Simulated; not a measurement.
Ideal shear of a crystal plane in Ti

Computed with DFT PBE, scalar-relativistic, plane waves, PAW. The runs took a 420 eV cutoff, a Γ-centred 23×23×5 mesh and Gaussian smearing (0.15 eV). No spin polarisation. Energies are free energies at this smearing, counted from the undisturbed cell; pressure is positive in compression.

Zero of the scan (relaxed at this level; with this scan's settings it stands at 0.1 GPa):

```
CELL_PARAMETERS angstrom
-2.93846 0.00000 0.00000
-1.46923 -2.54478 0.00000
0.00000 0.00000 13.95190
ATOMIC_POSITIONS crystal
Ti 0.33333 0.33333 0.74998
Ti 0.33333 0.33333 0.08332
Ti 0.33333 0.33333 0.41665
Ti 0.66667 0.66667 0.91665
Ti 0.66667 0.66667 0.24998
Ti 0.66667 0.66667 0.58332
```

The cut lies on the cell's a–b face, a (0 0 1) plane (indices in the standard cell, whose axes needn't be the Cartesian ones shown) of area 7.48 Å², between layers 2.33 Å apart. Vector c is tilted by f times 1·a + 0·b (length 2.938 Å) with the atoms' Cartesian places fixed: one unrelaxed fault a cell. The traction is dγ/du, the slope of γ against the slip u in Å. Some rows repeat others by symmetry and weren't run.

| f | γ (mJ/m²) | traction (GPa) |
| --- | --- | --- |
| 0.0000 | 0 | 0.0 |
| 0.1000 | 69 | 4.5 |
| 0.2000 | 246 | 7.0 |
| 0.3000 | 444 | 5.9 |
| 0.4000 | 584 | 3.6 |
| 0.5000 | 639 | 0.0 |
| 0.6000 | 584 | -3.6 |
| 0.8000 | 246 | -7.0 |

Problem. Read off the first barrier and the stress needed to climb it, and compare with Frenkel's sinusoid.

Solution. The first sampled maximum lies at f = 0.500, a slip of 1.47 Å, with γ ≈ 639 mJ/m², which stands in for the unstable fault energy γ_us, and the steepest sampled slope before it is 7.0 GPa. A sinusoid γ = γ_us sin²(πu/λ) with its maximum there has λ = 2.94 Å and a largest slope πγ_us/λ = 6.8 GPa (1 mJ/m² per Å = 0.01 GPa). The stand-in is too high: the stress and forces give a traction of 6.3 GPa across the line at this point, so it is no saddle, and slip that bends off the line crosses lower.

Problem. Is there a metastable fault on this line?

Solution. Apart from points where γ returns to about zero, no local minimum shows among the samples, so at this sampling the line offers no fault for a dislocation to split on; a fault can still lie off the line.

The cut is rigid; relaxing the faces lowers these energies and usually the stresses.

In a metal these slopes depend on the k mesh and the smearing.

Cost: 6 runs of about 17 core-minutes in all, on Intel Xeon 6975P-C (Granite Rapids) (shared hosts).